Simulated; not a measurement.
Crystal: CuI.

```xyz
4
Lattice="4.0902 0.0000 0.0000 0.0000 4.0902 0.0000 0.0000 0.0000 6.5515" Properties=species:S:1:pos:R:3 pbc="T T T"
I     0.0000    2.0451    4.8680
I     2.0451    0.0000    1.6835
Cu    0.0000    0.0000    0.0000
Cu    2.0451    2.0451    0.0000
```

Measurements of this composition are mostly on another form, of space group No. 216.

Base run:

| Property | Result |
| --- | --- |
| Program | unnamed code |
| Functional | r2SCAN |
| Potentials or basis | all-electron LAPW, scalar-relativistic |
| Cutoff | 255 eV (chosen from the basis error) |
| Basis error allowed | 0.002 eV/atom |
| k mesh | 7 × 7 × 4 |
| Occupations | fermi-dirac, width 0.05 eV |
| Spin | no spin polarisation |

Its results: band gap on the k mesh 2.09 eV, direct; pressure 0.2 GPa; largest force 0.006 eV/Å.

The run is repeated on the same cell with these changes: functional from r2SCAN to PBEsol. What comes out?

Band gap on the k mesh 1.49 eV, direct; pressure -1.7 GPa; largest force 0.233 eV/Å.

r2SCAN gives the wider gap, since meta-GGAs in the generalised Kohn-Sham scheme recover part of the derivative discontinuity.

Caveats: spin-orbit coupling is left out, which moves the levels of the heavy elements; this functional lacks dispersion, which binds the layers, so the pressure and a relaxed spacing across them are unreliable (some runs).

Wall time of the runs with 4 atoms in the input: PBEsol band structure, 45 s; r2SCAN band structure, 51 s. They ran on 2 threads of AMD EPYC 7R43 (Zen 3). Launch command: `dft run input.yaml --threads 2 --pin off --max-ram 8192MiB --backend cpu --events-out ev --progress --plain --runs-dir out`. The times give a sense of scale, and aren't a controlled comparison. The hosts were shared, so the times are rough. The program was a development build.
